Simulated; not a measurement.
# BaSn: pressure against volume

BaSn, Cmcm, a = 5.267 Å, b = 12.492 Å, c = 4.632 Å. The structure is a COD entry; whether it is the stable form wasn't checked. The program: PBEsol, PAW, 420 eV, Γ-centred 10×10×10 mesh on 4 atoms, Gaussian smearing 0.10 eV; no spin polarisation. Shape and atoms are relaxed at each volume; pressure is positive in compression.

| V (Å³/atom) | P (GPa) |
| --- | --- |
| 33.524 | ? |
| 34.667 | 3.63 |
| 35.810 | 2.22 |
| 36.953 | 1.02 |
| 38.096 | 0.00 |
| 39.239 | -0.86 |
| 40.382 | -1.59 |
| 41.906 | -2.36 |

Q: Take V0 = 38.096 Å³/atom, fit the third-order Birch–Murnaghan form to the other rows, and predict the missing pressure.

A: With the Eulerian strain f = ½[(V0/V)^(2/3) − 1] and y = P/[3f(1 + 2f)^(5/2)], the form is the line y = B0 + 1.5 B0 (B0′ − 4) f. Rows (f, y): 0.03245, 31.9; 0.02106, 31.7; 0.01026, 31.5; -0.00976, 30.9; -0.01905, 30.7; -0.03078, 30.0. Means f = 0.0006967, y = 31.117; Σ(Δf)² = 0.003004, ΣΔfΔy = 0.08606; the slope is their ratio. y = 31.10 + 28.64 f GPa, so B0 = 31.1 GPa and B0′ = 4 + 2 × (28.64)/(3 × 31.10) = 4.61. At V = 33.524, f = 0.04448, y = 32.37 and P = 5.35 GPa. The run gave 5.27 GPa, so the fit is 0.08 GPa too high, a small miss on the scale of the series.

Wall-clock times with 4 atoms in the input, where recorded: PBEsol fixed-volume relaxation (7 runs), 52 to 60 s each on one thread of AMD EPYC 9R45 (Zen 5); PBEsol cell relaxation, 3.2 min on one thread of Arm Neoverse V1. This isn't a like-for-like benchmark. The hosts were shared, and the program was a development build.
